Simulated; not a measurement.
The system is YTe.

```
CELL_PARAMETERS angstrom
4.10909 0.00000 0.00000
-2.05455 3.55858 0.00000
0.00000 0.00000 4.06167
ATOMIC_POSITIONS crystal
Te 0.33333 0.66667 0.50000
Y 0.00000 0.00000 0.00000
```

The cell comes from a database or a generator and needn't be the stable form of this composition.

Base run:

| Property | Result |
| --- | --- |
| Program | unnamed code |
| Functional | PBEsol |
| Potentials or basis | all-electron LAPW, scalar-relativistic |
| Cutoff | 176 eV (chosen from the basis error) |
| Basis error allowed | 0.001 eV/atom |
| k mesh | 8 × 8 × 7 |
| Occupations | fermi-dirac, width 0.05 eV |
| Spin | no spin polarisation |

Its results: pressure -2.8 GPa.

**Question.** The run is repeated on the same cell with these changes: functional from PBEsol to LDA. What comes out?

**Answer.** Pressure -4.5 GPa.

LDA binds more tightly than PBEsol, so the same cell stands under less pressure.

Wall time of the runs with 2 atoms in the input: LDA band structure, 27 s; PBEsol band structure, 27 s. They ran on one thread of Arm Neoverse V2. The times give a sense of scale, and aren't a controlled comparison. The hosts were shared, so the times are rough. The program was a development build.
